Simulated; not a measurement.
# ZnS with phosphorus replacing S — gradients around a point defect

Defect: phosphorus replacing S, cell charge -1, 54 atoms; a supercell of ZnS (zinc blende type, F-43m) built from a COD entry, with the ions relaxed around the defect (PBE).

Space group F-43m (No. 216); a = 16.2435 Å.

| site | Wyckoff | site symmetry | x | y | z |
| --- | --- | --- | --- | --- | --- |
| Zn1 | 16e | .3m | 0.4194 | 0.0806 | 0.4194 |
| Zn3 | 24g | 2.mm | 0.7500 | 0.0827 | 0.7500 |
| Zn5 | 48h | ..m | 0.7489 | 0.9165 | 0.5835 |
| Zn14 | 4d | -43m | 0.7500 | 0.7500 | 0.7500 |
| Zn18 | 16e | .3m | 0.0835 | 0.5835 | 0.9165 |
| P | 4a | -43m | 0.5000 | 0.0000 | 0.5000 |
| S29 | 48h | ..m | 0.6672 | 0.0005 | 0.6672 |
| S32 | 16e | .3m | 0.8334 | 0.8334 | 0.6666 |
| S36 | 16e | .3m | 0.1668 | 0.6668 | 0.8332 |
| S42 | 24f | 2.mm | 0.0000 | 0.6668 | 0.0000 |

One atom of each set is listed; the run and its k-mesh use a cell of 54 atoms with edges of 11.49, 11.49, 11.49 Å.

All values are calculated (DFT, PBE, plane waves and PAW (field gradients read without the response of the frozen cores, which leaves them typically 4 to 6 % off), scalar-relativistic, 420 eV cutoff, Γ-centred 3×3×3 k-points, Fermi–Dirac smearing 0.01 eV, cell charge -1), not measured.

V_zz is the principal component of the electric field gradient with the largest magnitude, η = (V_xx − V_yy)/V_zz and C_Q = eQV_zz/h.

Moments used: Q(67Zn) = 122.0 mb; Q(33S) = -69.40 mb. A dash for C_Q marks nuclei without such a moment.

(1) List the sites by distance from the defect with their parameters.

Results:

(1) The run is not spin-polarised.

```
site  atoms alike  distance (Å)  to the next image (Å)  V_zz (10²¹ V/m²)     η  C_Q (MHz)
   P            1          0.00                  11.49              0.00     –          –
 Zn1            4          2.27                   9.72             -5.69  0.00      -16.8
 S29           12          3.84                   7.64             -1.48  0.07       2.49
 Zn5           12          4.48                   8.01             -0.63  0.73      -1.87
 S42            6          5.41                   8.56             -0.22  0.67      0.364
 Zn3            6          5.90                   5.90              0.84  0.54       2.49
 S32            4          6.63                   6.63              0.20  0.00     -0.342
 S36            4          6.63                   6.63              0.30  0.00     -0.503
Zn18            4          7.03                   7.03            -0.084  0.00     -0.248
Zn14            1          7.03                   7.03              0.00     –          0
```

In the pure host every site is cubic and has no gradient, so all of these come from the defect and its images.

The impurity has 4 Zn at 2.27 Å.

The defect repeats with the cell of 54 atoms, so it feels its images. Zn3, S32, S36, Zn18 and Zn14 lie about as near to a second image as to the first, so V_zz and η there (zeros too) aren't those beside a lone defect. The relaxation keeps the site symmetry -43m of the start, so the impurity can't leave its site; a start off the site could end lower. A uniform background compensates the cell's charge.

The relaxation (4 steps) took 3.8 min of wall time (13 min of CPU time) and 6.3 GiB at its peak, on 4 threads of Intel Xeon Platinum 8259CL CPU @ 2.50GHz (Skylake/Cascade Lake) (x86_64; 16 cores open to the job, memory cap 8.0 GiB, no GPU), a shared host with a load of 0.6 a core.
